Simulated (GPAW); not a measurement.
Input of a GPAW 26.7.0 run:

File run.py:

```python
from ase.calculators.mixing import SumCalculator
from ase.eos import EquationOfState
from ase.io import Trajectory, read
from ase.units import GPa
from dftd3.ase import DFTD3
from gpaw import GPAW, PW

atoms = read('Al.cif')

traj = Trajectory('eos.traj', 'w')
volumes, energies = [], []
for x in [0.94, 0.96, 0.98, 1.0, 1.02, 1.04, 1.06]:
    a = atoms.copy()
    a.set_cell(atoms.cell * x**(1 / 3), scale_atoms=True)
    calc = GPAW(mode=PW(600),
                xc='MGGA_X_REVTPSS+MGGA_C_REVTPSS',
                kpts={'size': (11, 11, 11), 'gamma': True},
                occupations={'name': 'fermi-dirac', 'width': 0.05},
                nbands=7,
                convergence={'density': 1e-05, 'energy': 1e-05},
                maxiter=150,
                txt=f'eos-{x:.2f}.txt')
    a.calc = SumCalculator([calc, DFTD3(method='revtpss', damping='d3bj')])
    energies.append(a.get_potential_energy())
    volumes.append(a.get_volume())
    p = -a.get_stress()[:3].mean() / GPa
    calc.write(f'eos-{x:.2f}.gpw')
    traj.write(a)
    print(f'{x:.2f} {volumes[-1]:10.4f} A^3 {energies[-1]:14.6f} eV {p:9.3f} GPa', flush=True)

v0, e0, B = EquationOfState(volumes, energies, eos='birchmurnaghan').fit()
print(f'V0 = {v0:.4f} A^3, E0 = {e0:.6f} eV, B0 = {B / GPa:.2f} GPa')
```

Al.cif

```cif
data_Al
_cell_length_a 2.86350669
_cell_length_b 2.86350669
_cell_length_c 2.86350669
_cell_angle_alpha 60.00000000
_cell_angle_beta 60.00000000
_cell_angle_gamma 60.00000000
_space_group_name_H-M_alt 'P1'
_space_group_name_Hall 'P 1'
_space_group_IT_number 1
loop_
_space_group_symop_operation_xyz
'x,y,z'
loop_
_atom_site_label
_atom_site_type_symbol
_atom_site_symmetry_multiplicity
_atom_site_Wyckoff_symbol
_atom_site_fract_x
_atom_site_fract_y
_atom_site_fract_z
_atom_site_occupancy
Al1 Al 1 a 0.0000000000 0.0000000000 0.0000000000 1
```

Potentials or basis: GPAW PAW data sets (gpaw-data 1.2.1), pw.

The run is started by

```bash
$ OMP_NUM_THREADS=1 python run.py
```

(1) Estimate the bulk modulus.

(2) Predict the equilibrium volume.

Answers

(1) 98 GPa (rough).

(2) 15.40 Å³/atom (rough: see the caveat).

Caveat: the minimum lies near or beyond the end of the volumes run; the PAW data sets were made with another functional, which shifts forces and pressure a little.

The revTPSS+D3(BJ) equation of state behind this took 7.9 min (wall time) on one thread of Arm Neoverse V1. The host was shared, so the time is rough.
